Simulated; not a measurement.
**Energy ranking of AlFe structures**

These are results of an electronic-structure code, DFT PBE, scalar-relativistic, plane waves, PAW, not measurements. All cells share a 420 eV cutoff and Γ-centred k meshes spaced at most about 0.3 Å⁻¹ (about 0.25 or finer for metals, 2π included). Spin is collinear.

The zero of energy is the elements' standard structures at the same level; no fitted shifts are applied.

Temperature and zero-point effects are left out. The comparison covers the computed candidates alone. For metals, differences of a few meV/atom aren't resolved. Another magnetic order may lie lower.

Invented guesses and database cells were relaxed alike, and ends that match in structure, energy and magnetic state were merged. ΔE counts from the first row. Coordination counts all near atoms (those within 1.25 times the shortest distance at each site; a plus sign parts nearer from farther groups). The ends were matched against large subsets of the Crystallography Open Database and the Materials Project, so a missing match doesn't prove that a structure is unreported.

```tsv
#	reached from	type and space group	atoms	Å³/atom	coordination	ΔE (meV/atom)	gap on mesh (eV)	moments	in databases	checks
1	a cell as deposited in COD	caesium chloride, Pm-3m (No. 221)	2	11.9	Al 8+6, Fe 8+6	0	0.00	parallel, 0.7 μB	COD	no imaginary mode at Γ (other wave vectors untested)
2	LiPd type (P-6m2)	P-6m2 (No. 187)	2	12.9	Al 12, Fe 12	119	0.00	parallel, 2.1 μB	no match	-
3	random cell	I4_1/amd (No. 141)	4	12.6	Al 8+6, Fe 8+6	124	0.00	parallel, 2.0 μB	no match	-
4	random cell	Cccm (No. 66)	4	13.5	Al 8+4, Fe 6+8	349	0.00	parallel, 2.1 μB	no match	-
5	WN type (Fm-3m)	rock salt, Fm-3m (No. 225)	2	14.8	Al 6, Fe 6	713	0.00	parallel, 2.1 μB	no match	-
```

The lowest: Space group Pm-3m (No. 221), cubic, a = 2.875 Å. Al has 8 Fe at 2.49 Å and 6 Al at 2.87 Å; Fe is surrounded by 8 Al at 2.49 Å and 6 Fe at 2.87 Å. Its energy over the elements is −0.32 eV/atom. It is a structure that the Crystallography Open Database (COD) lists.

```
Al Fe
1.0
     2.87454    0.00000    0.00000
     0.00000    2.87454    0.00000
     0.00000    0.00000    2.87454
Al Fe
1 1
Direct
  0.00000 0.00000 0.00000
  0.50000 0.50000 0.50000
```

The second: Space group P-6m2 (No. 187), hexagonal, a = 2.705 Å, c = 4.061 Å. Al has 6 Fe at 2.56 Å and 6 Al at 2.71 Å; around Fe lie 6 Al at 2.56 Å and 6 Fe at 2.71 Å. Counting all near atoms, the first has Al 8+6, Fe 8+6 and the second has Al 12, Fe 12. Cells relaxed within their symmetry can be saddle points. Some structure types and database cells were kept out of the candidates from the start, so a known form may be missing.
